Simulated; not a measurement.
**MnIr: searching below the plain SCF**

Plain starts of MnIr have been run. Do the further runs listed below go lower? We look at MnIr: its deposited structure (space group P4/mmm), with 2 atoms per cell. Source: COD entry 1537920.

Program: an electronic-structure code. Level of theory: DFT PBE, PAW, plane waves, scalar-relativistic. These are calculated values, not measurements.

## 1. The system as given

It takes space group P4/mmm (No. 123, tetragonal). Conventional cell: a = 2.726 Å, b = 2.726 Å, c = 3.643 Å, α = 90.00°, β = 90.00°, γ = 90.00°. Mn (site symmetry 4/mmm) is surrounded by 8 Ir at 2.65 Å and 4 Mn at 2.73 Å. Around Ir (site symmetry 4/mmm) lie 8 Mn at 2.65 Å and 4 Ir at 2.73 Å.

As a file:

```xyz
2
Lattice="2.7259 0.0000 0.0000 0.0000 2.7259 0.0000 0.0000 0.0000 3.6430" Properties=species:S:1:pos:R:3 pbc="T T T"
Mn    1.3629    1.3629    1.8215
Ir    0.0000    0.0000    0.0000
```

Atoms are counted from 1 in the order of input.yaml (Ir2 and so on).

Known so far: 7 plain starts ended in 3 states. The lowest came from “parallel moments scaled by 0.03, plain SCF [Mn1 0.14, Ir2 0.03 μB]”: ferromagnetic, site moments Mn1 1.69, Ir2 -0.14 μB, total 1.54 μB per cell, no gap on the k-mesh, free energy -15834.4022 eV.

Runs to come: parallel moments, default search for lower states; opposed moments +-, default search for lower states; the moments typed in its input, symmetry off, plain SCF; the moments typed in its input, standard search for lower states; the moments typed in its input, symmetry off, default search.

“Plain SCF” means no search for lower states. The default search lets the program follow hints of a lower state (another filling of open shells, a soft direction), where it sees any. The standard and full searches may also try other magnetic orders and fillings, and need not reach the lowest state. With a search on, the program may also reshape the start on open shells. 

Site moments are integrals over atomic spheres and don't add up to the total.

## 2. Parallel moments, default search for lower states

File input.yaml:

```yaml
crystal:
  lattice:
    - [2.72589664, 0.0, 0.0]
    - [0.0, 2.72589664, 0.0]
    - [0.0, 0.0, 3.643]
  atoms:
    - { symbol: Mn, position: [0.5, 0.5, 0.5], spin: 4.5 }
    - { symbol: Ir, position: [0.0, 0.0, 0.0], spin: 1.0 }
magnetization:
  spin_polarized: true
hamiltonian:
  xc: pbe
  pseudopotentials: { kind: paw }
basis:
  ecutwfc: 420
kpoints:
  mp_grid: { grid: [10, 10, 8] }
scf:
  occupations: { method: fermi_dirac, width: 0.05 }
output:
  forces: true
  stress: true
```

Q: With the starts changed as planned, what states does the cell reach, and which is lowest? Wanted: distinct states; lowest state; total moment; gap on the k-mesh; pressure; largest force.

As calculated:

| quantity | value |
| --- | --- |
| distinct states | 1 from 6 converged runs, the best start of step 1 counted |
| lowest state | ferromagnetic |
| its moments | Mn1 1.69, Ir2 -0.14 μB |
| total moment | 1.54 μB per cell |
| gap on the k-mesh | none |
| pressure | -10.6 GPa |
| largest force | 0.000 eV/Å |

What this shows: Nothing lower turns up: the best plain start stands. Distinct end states: 1, from 6 converged runs. The search isn't exhaustive: larger magnetic cells and non-collinear orders weren't tried. The cell holds one magnetic atom, so no order but the parallel one can form in it.

Run times: 6 timed runs behind this (inputs of 2 atoms) took 1.8 to 20 s of wall time each (median 9.6 s), on 2 threads (processor not recorded). The program was a development build.
